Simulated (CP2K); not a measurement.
AlPt: equation of state with LDA

Crystal: AlPt.

```
Pt Al
1.0
     3.09155    0.00000    0.00000
     0.00000    3.09155    0.00000
     0.00000    0.00000    3.09155
Pt Al
1 1
Direct
  0.50000 0.50000 0.50000
  0.00000 0.00000 0.00000
```

Measurements of this composition are mostly on another form, of space group No. 198.

```yaml
Program: CP2K 2026.2
Task: equation of state
Functional: LDA
Potentials_or_basis: GTH_POTENTIALS Pt GTH-PADE-q18, Al GTH-PADE-q3; TZVP-MOLOPT-PBE-GTH basis
Density_cutoff: 6123 eV
k_mesh: 9 × 9 × 9
Occupations: fermi-dirac, width 0.1 eV
Spin: no spin polarisation
```

```json
{"Equilibrium volume": "13.46 Å³/atom (rough: see the caveat)", "Bulk modulus": "262 GPa (rough)"}
```

Energy against volume, from the lowest point:
```
volume (Å³/atom)  energy (meV/atom)
          13.888               0.00
          14.183              18.53
          14.478              45.01
          14.774              78.58
          15.069             118.45
          15.365             163.92
          15.660             214.35
```

All runs of the series together: 9.4 min on 1 thread of Intel(R) Xeon(R) Platinum 8375C CPU @ 2.90GHz (Ice Lake), on a shared host.

Caveat: the minimum lies near or beyond the end of the volumes run; the basis of atomic orbitals isn't converged, which shifts pressures, moduli and gaps. Spin-orbit coupling is left out, which matters for the levels of Pt.
